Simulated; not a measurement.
TiRu: elastic constants from stress and strain

```
CELL_PARAMETERS angstrom
3.06957 0.00000 0.00000
0.00000 3.06957 0.00000
0.00000 0.00000 3.06957
ATOMIC_POSITIONS crystal
Ti 0.00000 0.00000 0.00000
Ru 0.50000 0.50000 0.50000
```

Atom numbers follow the list: Ti1, Ru2.

Structure from Materials Project entry mp-592 (possibly hypothetical), not relaxed further.

These are results of an electronic-structure code, DFT, PBEsol, all-electron LAPW, scalar-relativistic, not measurements.

The runs use a Γ-centred 11×11×11 k mesh, Fermi–Dirac smearing of 0.05 eV, basis error target 0.25 meV/atom, no spin polarisation.

The unstrained cell is at -5.17 GPa. Large strains and very small stresses are left out. Each strain is applied once, with fractional coordinates held (clamped ions), and σ below is the change of stress, positive in tension. One finite strain gives stress–strain coefficients at this pressure with an error of the order of the strain times third-order constants, a few per cent for each per cent of strain. In a metal the k mesh adds noise of tens of per cent to soft shears.

**Question.** With equal xy, yz and zx engineering shear strains of +1 %, the run gives σxy = 0.83 GPa and γxy = 2εxy = 0.0100. Which stiffness follows?

**Answer.** C44 (clamped ions) = σxy/γxy = 83 GPa.

Time and hardware: of two timed runs behind this (inputs of 2 atoms), the shorter took 33 s of wall time and the longer 59 s, on one thread (processor not recorded). The program was a development build.
